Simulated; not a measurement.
Crystal: K2S.

```
CELL_PARAMETERS angstrom
0.00000 3.70694 3.70694
3.70694 0.00000 3.70694
3.70694 3.70694 0.00000
ATOMIC_POSITIONS crystal
K 0.25000 0.25000 0.25000
K 0.75000 0.75000 0.75000
S 0.00000 0.00000 0.00000
```

The cell is a database's computed one.

Base run:

| Item | Value |
| --- | --- |
| Program | unnamed code |
| Functional | PBE |
| Potentials or basis | all-electron LAPW, scalar-relativistic |
| Cutoff | 119 eV (chosen from the basis error) |
| Basis error allowed | 0.002 eV/atom |
| k mesh | 6 × 6 × 6 |
| Occupations | fermi-dirac, width 0.05 eV |
| Spin | no spin polarisation |

Its results: band gap on the k mesh 2.37 eV, indirect (least direct gap 2.56 eV); pressure 0.4 GPa.

Q: The run is repeated on the same cell with these changes: functional from PBE to LDA. What comes out?

A: Band gap on the k mesh 2.10 eV, indirect (least direct gap 2.30 eV); pressure -1.8 GPa.

LDA binds more tightly than PBE, so the same cell stands under less pressure.

Wall-clock times with 3 atoms in the input: LDA band structure, 3 s; PBE band structure, 3.3 s. They ran on 2 threads of Arm Neoverse V2. The times give a sense of scale, and aren't a controlled comparison. The hosts were shared, and the program was a development build.
